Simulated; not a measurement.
# KNbO3: the cost of one run

Computed with an electronic-structure code (reference: DFT r2SCAN, plane waves, PAW, scalar-relativistic, no spin polarisation, unless a step's input says otherwise).

**1. The structure to begin with**

It takes space group Amm2 (No. 38, orthorhombic). The conventional cell has a = 3.968 Å, b = 5.692 Å, c = 5.715 Å, α = 90.00°, β = 90.00°, γ = 90.00°. Nb (site symmetry mm2) is surrounded by 6 O at 1.86 to 2.18 Å. Around K (site symmetry mm2) lie 12 O at 2.79 to 2.88 Å. O (site symmetry mm2) has 2 Nb at 1.99 Å and 4 K at 2.83 to 2.88 Å as nearest neighbours. O (site symmetry m) has 2 Nb at 1.86 to 2.18 Å as nearest neighbours.

As a file:

```
CELL_PARAMETERS angstrom
-2.84620 0.00000 2.85769
0.00000 -3.96780 0.00000
2.84620 0.00000 2.85769
ATOMIC_POSITIONS crystal
Nb 0.00000 0.00000 0.00000
K 0.51700 0.50000 0.51700
O 0.02100 0.50000 0.02100
O 0.03100 0.00000 0.53900
O 0.53900 0.00000 0.03100
```

**2. The reference run**

input.yaml

```yaml
crystal:
  lattice:
    - [-2.846203, 0.0, 2.857694]
    - [0.0, -3.967798, 0.0]
    - [2.846203, 0.0, 2.857694]
  atoms:
    - { symbol: Nb, position: [0.0, 0.0, 0.0] }
    - { symbol: K, position: [0.517, 0.5, 0.517] }
    - { symbol: O, position: [0.021, 0.5, 0.021] }
    - { symbol: O, position: [0.031, 0.0, 0.539] }
    - { symbol: O, position: [0.539, 0.0, 0.031] }
  symmetry: { tolerance: 0.0003 }
kpoints:
  mp_grid: { grid: [5, 5, 5], shift: [0, 0, 0] }
magnetization:
  spin_polarized: false
scf:
  occupations: { method: fermi_dirac }
hamiltonian:
  pseudopotentials: { kind: paw }
  xc: r2scan
basis:
  ecutwfc: 500
output:
  forces: true
  stress: true
  eigenvalues: true
```

Started as:

```console
$ dft run input.yaml --threads 1 --pin off --max-ram 2560MiB --backend cpu --events-out ev --progress --plain --runs-dir out
```

**Question.** How long does this run take on 1 thread of an x86-64 CPU, shared host, and how much memory does it need?

About 9.8 s, with a peak of 0.48 GiB.
